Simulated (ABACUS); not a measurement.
Crystal: MnPd.

```
Pd Mn
1.0
     2.87700    0.00000    0.00000
     0.00000    2.87700    0.00000
     0.00000    0.00000    3.58500
Pd Mn
1 1
Cartesian
  1.4385 1.4385 1.7925
  0.0000 0.0000 0.0000
```

| Item | Value |
| --- | --- |
| Program | ABACUS 3.10.1 |
| Task | single point |
| Functional | PBE |
| Potentials or basis | PseudoDojo NC SR 0.4.1 PBE standard |
| Cutoff | 1320 eV |
| Density cutoff | 5279 eV |
| Basis | plane waves |
| k mesh | 9 × 9 × 8 |
| Occupations | fermi-dirac, width 0.05 eV |
| Spin | collinear spin, ferromagnetic start |
| Starting moments | [0.0, 4.0] μB |

On this cell: largest force under 0.003 eV/Å; net moment -0.24 μB per cell; band gap on the k mesh none (metal or under the smearing width).

The same run follows on a disturbed copy (atoms moved at random, drawn with an rms of 0.05 Å):

```
CELL_PARAMETERS angstrom
2.87700 0.00000 0.00000
0.00000 2.87700 0.00000
0.00000 0.00000 3.58500
ATOMIC_POSITIONS crystal
Pd 0.50194 0.51187 0.49438
Mn 0.00659 0.00600 0.99254
```

What changes?

The energy (extrapolated to zero smearing) moves by +0.3 meV/atom; largest force 0.058 eV/Å; net moment -0.24 μB per cell; band gap on the k mesh none (metal or under the smearing width).

Forces on the atoms (eV/Å):
```
Pd   0.034 -0.043 -0.020
Mn  -0.034  0.043  0.020
```

Caveats: the moment fell far below its start of 4 μB, so a state of higher moment may lie lower in energy.

Of two timed runs behind this (PBE single point; inputs of 2 atoms), the shorter took 76 s of wall time and the longer 6.9 min, on 4 MPI ranks of AMD EPYC 7R43 (Zen 3). Launch command: `OMP_NUM_THREADS=1 mpirun -np 4 abacus > log`. The hosts were shared with other jobs, which can slow a run.
